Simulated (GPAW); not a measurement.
# Ru (P6_3/mmc) in GPAW: a series of runs, part 2 of 2

GPAW 26.7.0. The steps go on from the part before.

### Step 3. Relaxation of cell and atoms, revPBE+D4

Contents of run.py:

```python
from ase.calculators.mixing import SumCalculator
from ase.filters import FrechetCellFilter
from ase.io import read, write
from ase.optimize import BFGS
from dftd4.ase import DFTD4
from gpaw import GPAW, PW

atoms = read('Ru.xyz')

calc = GPAW(mode=PW(600),
            xc='revPBE',
            kpts={'size': (11, 11, 6), 'gamma': True},
            occupations={'name': 'fermi-dirac', 'width': 0.05},
            nbands=29,
            convergence={'density': 1e-05, 'forces': 0.0001},
            maxiter=150,
            txt='gpaw.txt')
atoms.calc = SumCalculator([calc, DFTD4(method='revpbe')])
opt = BFGS(FrechetCellFilter(atoms), trajectory='relax.traj', logfile='-')
done = opt.run(fmax=0.02, steps=100)
calc.write('gs.gpw')
write('result.traj', atoms)
print('Converged:', done)
print('Cell:', atoms.cell.cellpar().round(4))
print('Volume:', round(atoms.get_volume(), 4))
print(atoms.get_scaled_positions().round(5))
```

Contents of Ru.xyz:

```xyz
2
Lattice="2.7058000000 0.0000000000 0.0000000000 -1.3529000000 2.3432915376 0.0000000000 0.0000000000 0.0000000000 4.2819000000" Properties=species:S:1:pos:R:3 pbc="T T T"
Ru     1.3529000001      0.7810971791      3.2114250000
Ru    -0.0000000001      1.5621943585      1.0704750000
```

Potentials or basis: the program's PAW data sets (release 1.2.1) made for this functional, pw.

The run is started by

```
OMP_NUM_THREADS=1 python run.py
```

The run converged. Its results:

- Free energy: -19.5923 eV
- Relaxed volume: 13.46 Å³/atom
- Relaxed cell: a = 2.698 Å, b = 2.698 Å, c = 4.271 Å, α = 90.00°, β = 90.00°, γ = 120.00°
- Space group after relaxing (to 0.05 Å): P6_3/mmc (No. 194)
- Energy gained by relaxing: 0.8 meV/atom
- Ionic steps: 3
- Pressure after relaxing: 0.0 GPa
- Band gap on the k mesh: none (metal or under the smearing width)
- Dispersion energy per atom: -0.862 eV

Stress tensor (GPa, compression positive):
```
-0.05  0.00  0.00
 0.00 -0.05  0.00
 0.00  0.00  0.15
```

Step by step:
```
step  energy change (eV)  largest force (eV/Å)  pressure (GPa)  volume (Å³)
   1              0.0000                0.0000           -2.67        27.15
   2             -0.0014                0.0000           -1.14        27.02
   3             -0.0016                0.0000            0.02        26.92
```

Final structure:
```xyz
2
Lattice="2.6979 0.0000 0.0000 -1.3490 2.3365 0.0000 0.0000 0.0000 4.2708" Properties=species:S:1:pos:R:3 pbc="T T T"
Ru    1.3490    0.7788    3.2031
Ru    0.0000    1.5576    1.0677
```

Levels at points of the mesh, in eV from the Fermi level:
```tsv
k point	band 12	band 13	band 14	band 15	band 16	band 17	band 18	band 19	band 20	band 21
(0.00, 0.00, 0.00)	-2.54	-2.37	-1.86	-1.86	-1.33	-1.33	1.25	1.25	1.41	10.51
(0.00, 0.00, 0.50)	-2.71	-2.71	-2.71	-2.64	-2.64	0.61	0.61	0.61	0.61	14.85
```

Caveat: the real-space grid changes only in steps as the cell moves; pairwise dispersion overbinds metals, which lowers pressure and volume.

### Step 4. Relaxation of cell and atoms, BLYP+D3(BJ)

Contents of run.py:

```python
from ase.calculators.mixing import SumCalculator
from ase.filters import FrechetCellFilter
from ase.io import read, write
from ase.optimize import BFGS
from dftd3.ase import DFTD3
from gpaw import GPAW, PW, setup_paths

setup_paths.insert(0, '.')

atoms = read('Ru.xyz')

calc = GPAW(mode=PW(600),
            xc='BLYP',
            kpts={'size': (11, 11, 6), 'gamma': True},
            occupations={'name': 'fermi-dirac', 'width': 0.05},
            nbands=29,
            convergence={'density': 1e-05, 'forces': 0.0001},
            eigensolver='davidson',
            maxiter=150,
            txt='gpaw.txt')
atoms.calc = SumCalculator([calc, DFTD3(method='blyp', damping='d3bj')])
opt = BFGS(FrechetCellFilter(atoms), trajectory='relax.traj', logfile='-')
done = opt.run(fmax=0.01, steps=100)
calc.write('gs.gpw')
write('result.traj', atoms)
print('Converged:', done)
print('Cell:', atoms.cell.cellpar().round(4))
print('Volume:', round(atoms.get_volume(), 4))
print(atoms.get_scaled_positions().round(5))
```

Ru.xyz is that of step 3.

Potentials or basis: PAW data sets generated in the run's folder for this functional, pw.

The run is started by

```
gpaw-setup -f BLYP Ru
OMP_NUM_THREADS=1 python run.py
```

It converged, with:

```
Free energy                            : -19.2438 eV
Relaxed volume                         : 13.52 Å³/atom
Relaxed cell                           : a = 2.703 Å, b = 2.703 Å, c = 4.275 Å, α = 90.00°, β = 90.00°, γ = 120.00°
Space group after relaxing (to 0.05 Å) : P6_3/mmc (No. 194)
Energy gained by relaxing              : 0.1 meV/atom
Ionic steps                            : 3
Pressure after relaxing                : 0.0 GPa
Band gap on the k mesh                 : none (metal or under the smearing width)
Dispersion energy per atom             : -1.456 eV
```

Step by step:
```tsv
step	energy change (eV)	largest force (eV/Å)	pressure (GPa)	volume (Å³)
1	0.0000	0.0000	-1.21	27.15
2	-0.0002	0.0000	-0.53	27.09
3	-0.0002	0.0000	0.01	27.04
```

Final structure:
```cif
data_structure
_symmetry_space_group_name_H-M 'P 1'
_symmetry_Int_Tables_number 1
_cell_length_a 2.7026
_cell_length_b 2.7026
_cell_length_c 4.2753
_cell_angle_alpha 90.000
_cell_angle_beta 90.000
_cell_angle_gamma 120.000
_cell_volume 27.04
loop_
_atom_site_label
_atom_site_type_symbol
_atom_site_fract_x
_atom_site_fract_y
_atom_site_fract_z
_atom_site_occupancy
Ru1 Ru 0.66667 0.33333 0.75000 1
Ru2 Ru 0.33333 0.66667 0.25000 1
```

Levels at points of the mesh, in eV from the Fermi level:
```tsv
k point	band 14	band 15	band 16	band 17	band 18	band 19
(0.00, 0.00, 0.00)	-1.87	-1.87	-1.35	-1.35	1.24	1.24
(0.00, 0.00, 0.50)	-2.70	-2.55	-2.55	0.58	0.58	0.58
```

Caveat: the real-space grid changes only in steps as the cell moves; pairwise dispersion overbinds metals, which lowers pressure and volume.

### Step 5. Relaxation of cell and atoms, RPBE

Contents of run.py:

```python
from ase.filters import FrechetCellFilter
from ase.io import read, write
from ase.optimize import BFGS
from gpaw import GPAW, PW

atoms = read('Ru.xyz')

calc = GPAW(mode=PW(600),
            xc='RPBE',
            kpts={'size': (11, 11, 6), 'gamma': True},
            occupations={'name': 'fermi-dirac', 'width': 0.05},
            nbands=29,
            convergence={'density': 1e-05, 'forces': 0.0001},
            maxiter=150,
            txt='gpaw.txt')
atoms.calc = calc
opt = BFGS(FrechetCellFilter(atoms), trajectory='relax.traj', logfile='-')
done = opt.run(fmax=0.02, steps=60)
calc.write('gs.gpw')
write('result.traj', atoms)
print('Converged:', done)
print('Cell:', atoms.cell.cellpar().round(4))
print('Volume:', round(atoms.get_volume(), 4))
print(atoms.get_scaled_positions().round(5))
```

Ru.xyz is that of step 4.

Potentials or basis: the program's PAW data sets (release 1.2.1) made for this functional, pw.

The run is started by

```
OMP_NUM_THREADS=1 python run.py
```

It converged, with:

- Free energy: -17.6141 eV
- Relaxed volume: 13.95 Å³/atom
- Relaxed cell: a = 2.731 Å, b = 2.731 Å, c = 4.321 Å, α = 90.00°, β = 90.00°, γ = 120.00°
- Space group after relaxing (to 0.05 Å): P6_3/mmc (No. 194)
- Energy gained by relaxing: 10.4 meV/atom
- Ionic steps: 4
- Pressure after relaxing: 0.0 GPa
- Band gap on the k mesh: none (metal or under the smearing width)

Stress tensor (GPa, compression positive):
```
 0.07  0.00  0.00
 0.00  0.07  0.00
 0.00  0.00 -0.14
```

Step by step:
```tsv
step	energy change (eV)	largest force (eV/Å)	pressure (GPa)	volume (Å³)
1	0.0000	0.0001	8.65	27.15
2	-0.0168	0.0000	3.59	27.58
3	-0.0209	0.0000	0.14	27.90
4	-0.0209	0.0000	0.00	27.91
```

Final structure:
```yaml
crystal:
  lattice:
    - [2.73095, 0.00000, 0.00000]
    - [-1.36548, 2.36507, 0.00000]
    - [0.00000, 0.00000, 4.32116]
  atoms:
    - { symbol: Ru, position: [0.66667, 0.33333, 0.75000] }
    - { symbol: Ru, position: [0.33333, 0.66667, 0.25000] }
```

Levels at points of the mesh, in eV from the Fermi level:
| k point | band 13 | band 14 | band 15 | band 16 | band 17 | band 18 | band 19 | band 20 |
| --- | --- | --- | --- | --- | --- | --- | --- | --- |
| (0.00, 0.00, 0.00) | -2.24 | -1.76 | -1.76 | -1.26 | -1.26 | 1.18 | 1.18 | 1.37 |
| (0.00, 0.00, 0.50) | -2.57 | -2.57 | -2.53 | -2.53 | 0.57 | 0.57 | 0.57 | 0.57 |

Caveat: the real-space grid changes only in steps as the cell moves. RPBE and its kin give volumes clearly too large for solids.

### Step 6. Overview

| level | potentials or basis | k mesh | fmax | max steps | convergence | eigensolver | gap on the mesh (eV) | pressure (GPa) | relaxed volume (Å³/atom) |
| --- | --- | --- | --- | --- | --- | --- | --- | --- | --- |
| PBEsol+D4 | PAW data sets generated in the run's folder for this functional, pw | 8 × 8 × 5 | 0.02 eV/Å | 40 | - | - | none | 0.0 | 13.14 |
| revPBE+D4 | the program's PAW data sets (release 1.2.1) made for this functional, pw | 11 × 11 × 6 | 0.02 eV/Å | 100 | density=1e-05 forces=0.0001 | - | none | 0.0 | 13.46 |
| BLYP+D3(BJ) | PAW data sets generated in the run's folder for this functional, pw | 11 × 11 × 6 | 0.01 eV/Å | 100 | density=1e-05 forces=0.0001 | davidson | none | 0.0 | 13.52 |
| RPBE | the program's PAW data sets (release 1.2.1) made for this functional, pw | 11 × 11 × 6 | 0.02 eV/Å | 60 | density=1e-05 forces=0.0001 | - | none | 0.0 | 13.95 |

Alike in all rows: task relaxation of cell and atoms; no spin polarisation; cell relaxed; cutoff (eV) 600; smearing fermi-dirac 0.05 eV.

Caveats: the real-space grid changes only in steps as the cell moves; pairwise dispersion overbinds metals, which lowers pressure and volume (some runs).

Total energies depend on the potentials used, so only differences within one code and one set of settings carry meaning.
